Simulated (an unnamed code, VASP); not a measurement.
# GaSb: VASP beside the unnamed code

File INCAR:

```
  PREC = Accurate
  ENCUT = 520
  EDIFF = 1E-6
  ISMEAR = -1
  SIGMA = 0.05
  LREAL = False
  LASPH = True
  NELM = 100
  ALGO = Normal
  ISIF = 2
  LWAVE = False
  LCHARG = False
  GGA = PE
  NBANDS = 16
```

File KPOINTS:

```
Automatic mesh
0
Gamma
  8 8 8
```

File POSCAR:

```
GaSb
1.0
    0.0152950000      3.0590000000      3.0590000000
    3.0590000000      0.0152950000      3.0590000000
    3.0742950000      3.0742950000      0.0000000000
Sb Ga
1 1
Direct
    0.7500000000      0.7500000000      0.7500000000
    0.0000000000      0.0000000000      0.0000000000
```

The input input.yaml:

```yaml
crystal:
  lattice:
    - [0.015295, 3.059, 3.059]
    - [3.059, 0.015295, 3.059]
    - [3.074295, 3.074295, 0.0]
  atoms:
    - { symbol: Sb, position: [0.75, 0.75, 0.75] }
    - { symbol: Ga, position: [0.0, 0.0, 0.0] }
hamiltonian:
  xc: pbe
  pseudopotentials: { kind: paw }
kpoints:
  mp_grid: { grid: [8, 8, 8] }
scf:
  occupations: { method: fermi_dirac, width: 0.05 }
output:
  forces: true
  stress: true
  eigenvalues: true
```

Change from the starting cell: strain = 0.01.

Alike in both runs: task single point; functional PBE; k mesh 8 × 8 × 8; occupations fermi-dirac, width 0.05 eV; no spin polarisation.

```csv
,VASP,unnamed code
version,VASP 6.6.1,unnamed code
potentials or method,"VASP PAW PBE potentials, release 64 (Sb, Ga_d)",unnamed-code PAW
plane-wave cutoff (eV),520,420
valence electrons in the cell,18,28
```

```csv
,VASP,unnamed code,unnamed code less VASP
gap on the k mesh at the Fermi level (eV),none,none,-
pressure (GPa),2.4,2.3,-0.07
largest component of the traceless stress (GPa),0.58,0.58,-0.001
rms of the force components (eV/Å),0.045,0.044,-0.0007
```

Atom by atom the forces differ by 0.001 eV/Å (rms over components). A gap of «none» marks a metal or a gap that the smearing closes. The two sets of potentials don't hold the same shells in valence.

Spin-orbit coupling is left out, which matters for the levels of Sb.

Time and hardware:

- unnamed code: 4.7 s of wall time on 2 threads of an Intel Xeon Platinum 8259CL (Skylake/Cascade Lake), started by `dft run input.yaml --threads 2 --pin off --max-ram 5632MiB --backend cpu --events-out ev --progress --plain --runs-dir out`.

Each time is that of a single run on a host shared with other jobs, which can slow it. A run may also have computed things that aren't shown. The unnamed code was a development build. These times show the scale of the cost.
